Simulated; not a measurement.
# CaIn (Pm-3m): reference runs

How does CaIn come out in PBE? The cell is run as given.

All numbers are computed with an electronic-structure code; they aren't measurements. Logs are shortened: lines on timing, memory, paths and dates and some standing lists are left out, and cuts for length are marked.

## (1) Starting point

Symmetry: Pm-3m, No. 221, cubic system. The conventional cell has a = 3.843 Å, b = 3.843 Å, c = 3.843 Å, α = 90.00°, β = 90.00°, γ = 90.00°. In (site symmetry m-3m) has 8 Ca at 3.33 Å as nearest neighbours. Ca (site symmetry m-3m) has 8 In at 3.33 Å as nearest neighbours.

The cell comes from a database or a generator and needn't be the stable form of this composition.

## (2) Single point, PBE

input.yaml reads:

```yaml
crystal:
  lattice:
    - [3.84336532, 0.0, 0.0]
    - [0.0, 3.84336532, 0.0]
    - [0.0, 0.0, 3.84336532]
  atoms:
    - { symbol: In, position: [0.5, 0.5, 0.5] }
    - { symbol: Ca, position: [0.0, 0.0, 0.0] }
kpoints:
  mp_grid: { grid: [7, 7, 7] }
scf:
  occupations: { method: fermi_dirac, width: 0.05 }
hamiltonian:
  xc: pbe
  pseudopotentials: { kind: all_electron, lapw: { basis_error: 0.001 } }
output:
  forces: true
  stress: true
  eigenvalues: true
  populations: true
```

Potentials or basis: all-electron LAPW, scalar-relativistic.

Launch:

```sh
> dft run input.yaml --threads 1 --pin off --max-ram 3072MiB --backend cpu --events-out ev --progress --plain --runs-dir out
```

Output:

```text
Warning: RAYON_NUM_THREADS=1 ignored (pool sized by the plan → 1); use --threads N
In: projections on atomic orbitals take those of the free atom 1s2 2s2 2p6 3s2 3p6 3d10 4s2 4p6 4d10 5s2 5p1, of charge +0.00 (hamiltonian.pseudopotentials.projection_atoms)
Ca: projections on atomic orbitals take those of the free atom 1s2 2s2 2p6 3s2 3p6 4s2, of charge +0.00 (hamiltonian.pseudopotentials.projection_atoms)
LAPW: plane waves up to 6.185 Å⁻¹, error target 1.0e-3 eV per atom; small_component_spin mean_spin; Ca in spheres of 1.569 Å, 10 of its electrons in bands, Dirac shells []; In in spheres of 1.760 Å, 21 of its electrons in bands, Dirac shells [] (how accurate: hamiltonian.pseudopotentials.lapw.basis_error, Limitations)
Engine: dft, aarch64-unknown-linux-gnu
Pseudopotentials: kind: all_electron
Pseudopotential: In, LAPW, valence charge 21, lapw/all_electron/scalar/gaussian/In, Koelling and Harmon's equation, gaussian nucleus
Pseudopotential: Ca, LAPW, valence charge 10, lapw/all_electron/scalar/gaussian/Ca, Koelling and Harmon's equation, gaussian nucleus
Functional definition: PBE
  parameter kappa = 0.804
  parameter beta = 0.06672455060314922
  exchange = pbe_x(kappa = kappa, mu = beta*pi^2/3)
  correlation = pbe_c(beta = beta)
Crystal: 2 atoms, lattice volume = 56.772 Å³
Basis set: ecut = 145.75743127158924 eV, 251 PW (Γ), exchange–correlation at level 2
Bands: 20, of which v1, the nominal top of the filled ones, is band 16 counted from 1 (15 counted from 0)
Symmetry: 48 space group operations
Space group: Pm-3m (ITA 221), of the structure as read, at distance tolerance 3.8e-5 Å
k-points: 20 of 343
Non-local potential: In, projectors of the file, none
Non-local potential: Ca, projectors of the file, none
Initial density: superposition of atomic densities (chi_scale 0.1, normalization cell, long waves kept (reshape's long-wave potential 0.00 eV rms))
Initial wavefunctions: plane waves of lowest kinetic energy (no species holds an atomic orbital)
Functional: x = pbe(κ = 0.804, μ = 0.2195149727645171), c = pbe(β = 0.06672455060314922)
iter 1 solved again at ethr=5.04e-5 eV; its pass at ethr=1.00e-1 eV (dr2=1.56e-2 eV) is discarded
SCF iter   1: F=—  HF=-178561.480033 eV  |F-HF|=—  |Δ(HF+E_count)|=         —  Δρ=5.63e-3  dr2=1.55e-2  ethr=5.04e-5  ⟨swp⟩=3.2  Hψ=2871  notcnv=0
preconditioner: auto → Resta (q_TF=auto, 2.467 Å⁻¹)  ε∞=3.0  [insulator: Δε(μ)=0.514 eV  Ē_g=16.031 eV  σ=0.050 eV  W_gap=0.74  n_scr=18 (ndim 8)  ℏωp=22.6 eV  f_vac=0.000  D(μ)=1.55/eV (n_scr^D=6)  ε∞_Penn≈3.0]
SCF iter   2: F=—  HF=-178561.429444 eV  |F-HF|=—  |Δ(HF+E_count)|=   5.06e-2  Δρ=4.63e-3  dr2=2.56e-2  ethr=5.01e-5  ⟨swp⟩=2.9  Hψ=1362  notcnv=0
SCF iter   3: F=—  HF=-178561.427434 eV  |F-HF|=—  |Δ(HF+E_count)|=   2.01e-3  Δρ=3.26e-3  dr2=1.27e-2  ethr=5.01e-5  ⟨swp⟩=2.0  Hψ=1228  notcnv=0
iter 4 solved again at ethr=1.52e-6 eV; its pass at ethr=4.10e-5 eV (dr2=4.72e-4 eV) is discarded
SCF iter   4: F=—  HF=-178561.429929 eV  |F-HF|=—  |Δ(HF+E_count)|=         —  Δρ=5.70e-4  dr2=4.72e-4  ethr=1.52e-6  ⟨swp⟩=2.0  Hψ=2037  notcnv=0
the basis was enlarged: its passes take 59.8 KiB over the memory plan, 1 of 1 planned eigensolver slots
SCF iter   5: F=—  HF=-178561.429825 eV  |F-HF|=—  |Δ(HF+E_count)|=   1.05e-4  Δρ=1.20e-4  dr2=1.57e-5  ethr=1.52e-6  ⟨swp⟩=2.0  Hψ=1229  notcnv=0
SCF iter   6: F=—  HF=-178561.429810 eV  |F-HF|=—  |Δ(HF+E_count)|=   1.50e-5  Δρ=5.44e-5  dr2=1.99e-6  ethr=5.06e-8  ⟨swp⟩=2.8  Hψ=1250  notcnv=0
SCF iter   7: F=-178561.429805 eV  HF=-178561.429805 eV  |F-HF|=1.21e-8  |Δ(HF+E_count)|=   4.79e-6  Δρ=1.08e-5  dr2=9.72e-8  ethr=6.42e-9  ⟨swp⟩=2.8  Hψ=1257  notcnv=0
SCF 1 converged in 7 iterations: F = -178561.429805 eV  dr2 = 9.72e-8
SCF converged after 7 iterations
Free energy (F): -178561.429805 eV
Harris-Foulkes:  -178561.429805 eV  (|F-HF|=1.21e-8)
Internal energy: -178561.417916 eV  (E = F + TS)
E sigma→0 (E₀):  -178561.423860 eV
Entropy (-TS):   -0.011889 eV (-5.944 meV/atom)
Fermi energy:    10.116712 eV
--- Per-component energies (eV) ---
  E_band       = -727.156249
  E_kinetic    = 186647.077981
  E_xc         = -5337.645497
  E_electrostatic = -359870.850400  (all electrons and nuclei)
  E_smearing   = -0.011889  (= −TS)
  E_closure    = 0.000000  (closes the sum)
  E_atoms      = -178555.986749  (free atoms, spherical and without spin; not in F)
  Σ components = -178561.429805   (vs F -178561.429805, Δ=0.00e0)
  Basis errors (estimates in eV, not in F): energy 2.8e-4 per atom: plane waves 2.5e-4 (1.3e-4 summed), levels above the bands 1.5e-39, relativity 1.7e-8, radial functions 3.1e-5, core shells 1.0e-7; eigenvalues (radial functions only) 1.6e-6; not estimated: angular momenta, meshes, grids; target (lapw.basis_error) 1.0e-3; muffin-tin radii Ca 1.569 Å, In 1.760 Å
--- Forces (eV/Å), atoms counted from 1 ---
  atom   1  In     0.00000000    -0.00000000     0.00000000
  atom   2  Ca    -0.00000000     0.00000000    -0.00000000
  max |Σ_I F_I| component: 1.07e-31 eV/Å
--- Stress (GPa, compression-positive) ---
        0.515734       0.000000       0.000000
        0.000000       0.515734       0.000000
        0.000000       0.000000       0.515734
  P = ⅓ Tr σ = 0.5157 GPa (5.157 kbar)
--- Band table (eV; the first three rows and the last of 20) ---
  k-point 0: bands = ["-104.9258", "-63.3984", "-63.3984", "-63.3984", "-31.0160", "-11.9996", "-11.9996", "-11.9996", "-4.0212", "-4.0212", "-3.9468", "-3.9468", "-3.9468", "2.9107", "11.5049", "11.5049", "13.2855", "13.2855", "13.2855", "14.4229"]
  k-point 1: bands = ["-104.9258", "-63.3985", "-63.3984", "-63.3984", "-31.0148", "-12.0194", "-11.9982", "-11.9982", "-4.0196", "-4.0021", "-3.9513", "-3.9513", "-3.9460", "3.1292", "10.6376", "11.5867", "12.8913", "12.8913", "13.2495", "14.4316"]
  k-point 2: bands = ["-104.9258", "-63.3987", "-63.3984", "-63.3984", "-31.0121", "-12.0636", "-11.9951", "-11.9951", "-4.0159", "-3.9614", "-3.9614", "-3.9592", "-3.9440", "3.7532", "8.8272", "11.7904", "12.3853", "12.3853", "13.9202", "14.4513"]
  k-point 19: bands = ["-104.9258", "-63.3987", "-63.3987", "-63.3987", "-30.9985", "-12.0736", "-12.0736", "-12.0736", "-4.0025", "-3.9988", "-3.9988", "-3.8672", "-3.8672", "7.0933", "9.0635", "9.0635", "9.7965", "13.2779", "13.5226", "13.5226"]
--- Löwdin populations: 2 sites ---
  site symbol       q [e]
     0     In     50.3660
     1     Ca     18.3748
  spilling = 0.003757 (of n_electrons = 69.000000)
```

Run time: 4.3 s. Hardware: 1 thread of Arm Neoverse V1, shared host; peak memory 0.25 GiB.

Results:

| Item | Value |
| --- | --- |
| Free energy | -178561.4298 eV |
| Pressure | 0.5 GPa |
| Band gap on the k mesh | none (metal or under the smearing width) |
| Loewdin charges | In -1.37; Ca +1.63 e |

Caveat: the atomic charges don't sum to the cell's charge.
